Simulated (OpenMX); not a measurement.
Sn2Pt, 3 atoms in the cell. The structure is cubic, space group Fm-3m (No. 225). The conventional cell has a = 6.425 Å, b = 6.425 Å, c = 6.425 Å, α = 90.00°, β = 90.00°, γ = 90.00°. Pt (site symmetry m-3m) is surrounded by 8 Sn at 2.78 Å. Around Sn (site symmetry -43m) lie 4 Pt at 2.78 Å. 

```yaml
Program: OpenMX 3.8.5
Task: single point
Functional: PBE
Potentials_or_basis: OpenMX 2013 PBE set, Pt7.0-s3p2d2f1, Sn7.0-s3p2d2, grid cutoff 500 Ry
k_mesh: 5 × 5 × 5
Occupations: fermi-dirac, width 0.05 eV
Spin: no spin polarisation
Mixing_scheme: rmm-diisk
SCF_threshold: 1e-08 Ha
Solver: band
Max_SCF_cycles: 100
```

Potentials or basis: OpenMX 2013 PBE set, Pt7.0-s3p2d2f1, Sn7.0-s3p2d2, grid cutoff 500 Ry.

The run is started by

```bash
$ python run.py > run.log
```

Hardware: 1 thread of Intel(R) Xeon(R) 6975P-C (Granite Rapids), with other jobs on the host.

**Question.** How long does it take, and how much memory?

**Answer.** It took 4.3 min on 1 thread of Intel(R) Xeon(R) 6975P-C (Granite Rapids) (shared host), peak memory 1.1 GiB. Counts: k points 63, basis 64, scf iterations 23.
